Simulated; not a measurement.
EuFe2As2:

```
Eu As Fe
1.0
     0.00000    2.77730    6.02950
     2.74915    0.00000    6.02950
     2.74915    2.77730    0.00000
Eu As Fe
1 2 2
Cartesian
  0.0000 0.0000 0.0000
  2.7492 2.7773 7.6792
  2.7492 2.7773 4.3798
  1.3746 1.3886 3.0147
  4.1237 4.1659 9.0442
```

```yaml
Program: an electronic-structure code
Task: relaxation of cell and atoms
Functional: PBEsol
Dispersion: D3(BJ)
Potentials_or_basis: built-in PAW
Cutoff: "420 eV (not typed: the program's choice for these potentials)"
k_mesh: 7 × 7 × 7
Occupations: fermi-dirac, width 0.05 eV
Spin: collinear spin, ferromagnetic start
Starting_moments: "[7.0, 0.0, 0.0, 3.0, 3.0] μB"
```

At the start: volume 18.41 Å³/atom.

**Question.** Where does the relaxation end?

**Answer.** It ends after 9 steps and the volume is 15.33 Å³/atom (-16.7 %); space group I4/mmm (No. 139, to 0.05 Å); moment 6.73 μB per cell.

The path:
```csv
step,energy change (eV),largest force (eV/Å),volume (Å³)
1,0.0000,1.0337,92.07
2,-0.5853,0.8872,81.11
3,-0.7151,0.1560,77.81
4,-0.8235,0.5430,76.52
5,-0.8671,0.4529,75.51
6,-0.8883,0.1759,76.53
7,-0.8901,0.0093,76.73
8,-0.8901,0.0000,76.66
9,-0.8859,0.0000,76.66
```

Final structure:
```yaml
crystal:
  lattice:
    - [0.00000, 2.75583, 5.04713]
    - [2.75580, 0.00000, 5.04713]
    - [2.75580, 2.75583, 0.00000]
  atoms:
    - { symbol: Eu, position: [0.00000, 0.00000, 0.00000] }
    - { symbol: As, position: [0.63509, 0.63509, 0.36491] }
    - { symbol: As, position: [0.36491, 0.36491, 0.63509] }
    - { symbol: Fe, position: [0.25000, 0.25000, 0.25000] }
    - { symbol: Fe, position: [0.75000, 0.75000, 0.75000] }
```

Caveat: the volume moved by over 15 %; the plane-wave basis is chosen anew once the cell has moved, so the energies of steps on either side of that aren't comparable; the volume moved by -17 % from the deposited cell, more than functionals usually miss; without U or exact exchange the f levels are misplaced, which can shift volumes; only a ferromagnetic start was run, and an antiferromagnetic order may lie lower in energy; pairwise dispersion overbinds metals, which lowers pressure and volume; the PAW data sets come from PBE, with cores solved anew for the run's functional, which leaves a small shift of forces and pressure.

Run time: the PBEsol+D3(BJ) cell relaxation behind this (5 atoms in its input) took 85 s on 2 threads of AMD EPYC 9R45 (Zen 5), with a peak memory of 1 GiB. The command was `dft run input.yaml --threads 2 --pin off --max-ram 5632MiB --backend cpu --events-out ev --progress --plain --runs-dir out`. The host was shared, so the time is rough. The program was a development build.
